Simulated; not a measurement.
## How the functional moves the response of BaZrO₃ (Pm-3m) (PBEsol, r²SCAN and LDA)

```yaml
crystal:
  lattice:
    - [4.18062, 0.00000, 0.00000]
    - [0.00000, 4.18062, 0.00000]
    - [0.00000, 0.00000, 4.18062]
  atoms:
    - { symbol: Ba, position: [0.00000, 0.00000, 0.00000] }
    - { symbol: Zr, position: [0.50000, 0.50000, 0.50000] }
    - { symbol: O, position: [0.00000, 0.50000, 0.50000] }
    - { symbol: O, position: [0.50000, 0.00000, 0.50000] }
    - { symbol: O, position: [0.50000, 0.50000, 0.00000] }
```

This cell (14.61 Å³ an atom) was relaxed by PAW under PBEsol, and each functional gets its own cell relaxed so. Quantity: Kohn-Sham band edges (generalised Kohn-Sham for r²SCAN; the gap between refined extrema, the direct gap on the fine mesh).

Runs: (1) PBEsol, all-electron LAPW, scalar-relativistic; k mesh 6×6×6, fixed occupations, basis error target 1 meV/atom. (2) r²SCAN, all-electron LAPW, scalar-relativistic; k mesh 4×4×4, fixed occupations, basis error target 1 meV/atom. (3) LDA, all-electron LAPW, scalar-relativistic; k mesh 6×6×6, fixed occupations, basis error target 1 meV/atom.

Under PBEsol: gap = 3.17 eV, least direct gap = 3.35 eV, ε∞ without local fields (PAW) = 5.09.

Problem. Which way does r²SCAN move the volume, and by how much?

Solution. a = 4.205 Å, 14.87 Å³ an atom: 1.8 % larger.

Problem. What does r²SCAN give for these quantities?

Solution. 

```
                     quantity   PBEsol   r²SCAN  change
                          gap  3.17 eV  3.72 eV   +17 %
             least direct gap  3.35 eV  3.95 eV   +18 %
ε∞ without local fields (PAW)     5.09     4.49   -12 %
```

Problem. Which way does LDA move the volume, and by how much?

Solution. a = 4.147 Å, 14.27 Å³ an atom: 2.4 % smaller.

Problem. What does LDA give for these quantities?

Solution. 

```json
{"quantity": "gap", "PBEsol": "3.17 eV", "LDA": "3.20 eV", "change": "under 1 %"}
{"quantity": "least direct gap", "PBEsol": "3.35 eV", "LDA": "3.34 eV", "change": "under 1 %"}
{"quantity": "ε∞ without local fields (PAW)", "PBEsol": "5.09", "LDA": "5.11", "change": "under 1 %"}
```

Caveats: no spin-orbit coupling on heavy atoms; semilocal gaps are low, and light masses and ε∞ follow the gap.

Timing: 9 timed runs behind this (inputs of 5 atoms) needed 13 to 99 s of wall time each (median 39 s), on 2 threads of Arm Neoverse V2 or Intel Xeon Platinum 8559C (Emerald Rapids). Among them: LDA band structure (2 runs), 20 to 43 s each; PBEsol band structure (2 runs), 39 to 99 s each; r2SCAN band structure (2 runs), 50 to 94 s each. Launch command: `dft run input.yaml --threads 2 --pin off --max-ram 6144MiB --backend cpu --events-out ev --progress --plain --runs-dir out`. Each time covers all that its run computed. The hosts were shared, and the program was a development build.
